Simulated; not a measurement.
## MoWS4: single point with PBE

The system is MoWS4, a slab with vacuum.

```xyz
6
Lattice="3.1849 0.0000 0.0000 -1.5924 2.7582 0.0000 0.0000 0.0000 21.6141" Properties=species:S:1:pos:R:3 pbc="T T T"
W     1.5685    0.9253    9.7551
Mo   -0.0005    1.8293    3.2529
S    -0.0595    1.8990    8.1482
S     1.5888    0.9110    4.8049
S     1.6166    0.9175    1.7370
S     0.0304    1.8542   11.3222
```

The cell isn't the ideal one: atoms moved at random, drawn with an rms of 0.05 Å.

```yaml
Program: an electronic-structure code
Task: single point
Functional: PBE
Potentials_or_basis: built-in PAW
Cutoff: "420 eV (not typed: the program's choice for these potentials)"
k_mesh: 10 × 10 × 2
Occupations: fermi-dirac, width 0.05 eV
Spin: no spin polarisation
```

```yaml
Largest_force: 0.895 eV/Å
Band_gap_on_the_k_mesh: 1.30 eV, indirect (least direct gap 1.61 eV)
```

Forces on the atoms (eV/Å):
```
W    0.255  0.595 -0.584
Mo   0.237  0.099  0.564
S    0.280 -0.511  0.578
S    0.020 -0.011  0.229
S   -0.259 -0.085 -0.852
S   -0.533 -0.086  0.064
```

Stress tensor (GPa, compression positive):
```
 0.29 -0.01 -0.71
-0.01  0.52  0.66
-0.71  0.66  1.02
```

Levels at points of the mesh, in eV from the valence-band top:
```tsv
k point	band 24	band 25	band 26	band 27	band 28	band 29
(0.00, 0.00, 0.00)	-1.57	-0.43	0.00	2.28	2.37	2.44
(0.00, 0.00, -0.50)	-1.57	-0.43	0.00	2.28	2.37	2.44
(0.00, -0.50, 0.00)	-1.37	-1.15	-1.04	1.78	2.32	2.65
(0.00, -0.50, -0.50)	-1.37	-1.15	-1.04	1.78	2.32	2.65
(-0.50, 0.00, 0.00)	-1.42	-1.08	-1.01	1.77	2.32	2.69
(-0.50, 0.00, -0.50)	-1.42	-1.08	-1.01	1.77	2.32	2.69
(-0.50, -0.50, 0.00)	-1.44	-1.05	-1.03	1.79	2.32	2.67
(-0.50, -0.50, -0.50)	-1.44	-1.05	-1.03	1.79	2.32	2.67
```

Run time: 33 s on 2 threads of Intel(R) Xeon(R) Platinum 8223CL CPU @ 3.00GHz (Skylake/Cascade Lake), on a shared host, peak memory 0.78 GiB.

Caveat: spin-orbit coupling is left out, which moves the levels of the heavy elements.
